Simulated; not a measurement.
# SrC2: the effect of functional

Crystal: SrC2.

```
Sr C
1.0
    -2.02935    2.02935    3.33728
     2.02935   -2.02935    3.33728
     2.02935    2.02935   -3.33728
Sr C
1 2
Direct
  0.00000 0.00000 0.00000
  0.58800 0.58800 0.00000
  0.41200 0.41200 0.00000
```

The cell isn't the ideal one: volume scaled by 0.96.

Alike in all runs:

| Property | Result |
| --- | --- |
| Program | unnamed code |
| Task | single point |
| Potentials or basis | built-in PAW |
| k mesh | 9 × 9 × 9 |
| Occupations | fermi-dirac, width 0.05 eV |
| Spin | no spin polarisation |

```csv
functional,cutoff,gap on the mesh (eV),pressure (GPa),largest force (eV/Å)
LDA,420 eV (not typed: the program's choice for these potentials),?,?,?
PBEsol,420 eV (not typed: the program's choice for these potentials),1.79,9.1,8.37
r2SCAN,500 eV (not typed: the program's choice for these potentials),2.25,10.3,7.68
```

**Question.** What does the run with functional LDA give?

**Answer.** gap on the mesh 1.75 eV; pressure 6.4 GPa; largest force 7.73 eV/Å.

Caveats: odd divisions of the mesh miss points on the zone boundary, where band edges often lie, so the gap on the mesh can be too wide; the PAW data sets come from PBE, with cores solved anew for the run's functional, which leaves a small shift of forces and pressure; forces of over 1 eV/Å show positions far from the minimum, so gaps and moduli don't describe the material at rest.

A k mesh can miss the band edges.

Wall-clock times with 3 atoms in the input: PBEsol single point, 1.7 s; LDA single point, 2.3 s; r2SCAN single point, 6 s. They ran on 2 threads of Arm Neoverse V1. Launch command: `dft run input.yaml --threads 2 --pin off --max-ram 5632MiB --backend cpu --events-out ev --progress --plain --runs-dir out`. Each time covers all that its run computed. The hosts were shared with other jobs. The program was a development build.
